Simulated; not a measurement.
**YN: distorted cells**

Theory: DFT PBEsol, scalar-relativistic, plane waves, PAW.

Plane waves to 420 eV, a k mesh through Γ of 10×10×10 on the computed 2-atom cell and Gaussian smearing (0.02 eV); no spin polarisation.

Reference cell:

```yaml
crystal:
  lattice:
    - [0.00000, 2.64799, 2.64799]
    - [2.64799, 0.00000, 2.64799]
    - [2.64799, 2.64799, 0.00000]
  atoms:
    - { symbol: Y, position: [0.00000, 0.00000, 0.00000] }
    - { symbol: N, position: [0.75000, 0.75000, 0.75000] }
```

Each variant moves atoms of this cell by the vectors given, if any (Å), and then applies a symmetric strain (tensor components, Cartesian axes). The reference cell isn't relaxed at this level. Energies are per atom at zero smearing, counted from the lowest variant. Pressure is positive in compression.

1. strain (xx yy zz yz xz xy, %) 4.80 4.80 4.80 4.00 4.00 4.00; moves: Y1 (0.144, 0.144, 0.144); N2 (-0.144, -0.144, -0.144)
2. no strain; moves: N2 (-0.070, -0.201, 0.309)
3. strain (xx yy zz yz xz xy, %) 4.89 4.89 4.89 0.00 0.00 0.00
4. strain (xx yy zz yz xz xy, %) -3.44 -3.24 -3.67 -0.47 0.50 -0.34; moves: Y1 (0.112, -0.034, -0.094); N2 (-0.112, 0.034, 0.094)
5. strain (xx yy zz yz xz xy, %) 1.78 0.06 2.11 -0.79 1.73 2.00; moves: Y1 (-0.001, -0.025, 0.017); N2 (0.001, 0.025, -0.017)
6. strain (xx yy zz yz xz xy, %) 0.30 2.85 0.56 2.00 -1.75 1.57; moves: Y1 (0.009, 0.057, -0.082); N2 (-0.009, -0.057, 0.082)
7. strain (xx yy zz yz xz xy, %) 0.87 0.87 0.87 0.00 0.00 0.00

```tsv
variant	ΔE (meV/atom)	P (GPa)	largest force (eV/Å)	gap on mesh (eV)	space group
1	378.0	-3.04	1.03	0.99	R3m
2	?	?	?	?	?
3	171.1	-15.30	0.00	1.59	F-43m
4	191.7	13.06	2.75	1.93	P1
5	?	?	?	?	?
6	78.5	-7.00	1.41	1.77	P1
7	0.0	-6.92	0.00	1.87	F-43m
```

Problem. Give the withheld rows.

Solution.
```csv
variant,ΔE (meV/atom),P (GPa),largest force (eV/Å),gap on mesh (eV),space group
2,322.1,3.49,4.39,1.79,P1
5,27.7,-7.73,0.42,1.82,P1
```

This zinc-blende form isn't the usual stable structure of the compound.

Timing: 7 timed runs behind this (PBEsol single point; inputs of 2 atoms) took 4 to 55 s of wall time each (median 37 s), on one thread (processor not recorded). Launch command: `dft run input.yaml --threads 1 --pin off --max-ram 1331MiB --backend cpu --events-out ev --progress --plain --runs-dir out`. The program was a development build.
